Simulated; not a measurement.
Space group R-3:H (No. 148). a = 5.954 Å, b = 5.954 Å, c = 17.228 Å, α = 90.00°, β = 90.00°, γ = 120.00°
```
atom site symmetry x y z
  Cr    6c        3.  0.3333  0.6667  0.3332
  Cl   18f         1  0.3132  0.9804  0.2561
```

Equation of state of this CrCl₃ structure (not necessarily the ground state), with shape and atoms relaxed at each volume where symmetry leaves them free. The calculation used DFT PBE+D3(BJ), scalar-relativistic, plane waves, PAW.

Plane waves to 420 eV, a k mesh through Γ of 6×6×6 on the computed 8-atom cell and Gaussian smearing (0.02 eV); collinear spin.

```
V (Å³/atom) E − E(largest V) (meV/atom) P (GPa) gap on mesh (eV)
     19.394                        21.67     5.19              1.68
     20.055                         5.66     2.87              1.71
     20.716                        -3.02     1.44              1.71
     21.377                        -7.38     0.65              1.71
     22.038                        -8.65     0.00              1.71
     22.699                        -7.62    -0.47              1.71
     23.360                        -5.00    -0.78              1.71
     24.242                         0.00    -1.02              1.72
```

Question: Fit a third-order Birch–Murnaghan equation to E(V).

Answer: V0 = 21.99 Å³/atom, B0 = 19 GPa, B0' = 12.2. B0' is unusual or poorly fixed by this range.

Moments started parallel, and an antiferromagnetic order may lie lower. An atom lies near a switch of its D3 coefficient C6 between reference coordination numbers, so the dispersion energy changes steeply there and can make or shift the minimum.

Cost: 8 runs of about 26 core-minutes in all, on Arm Neoverse V2 (shared hosts).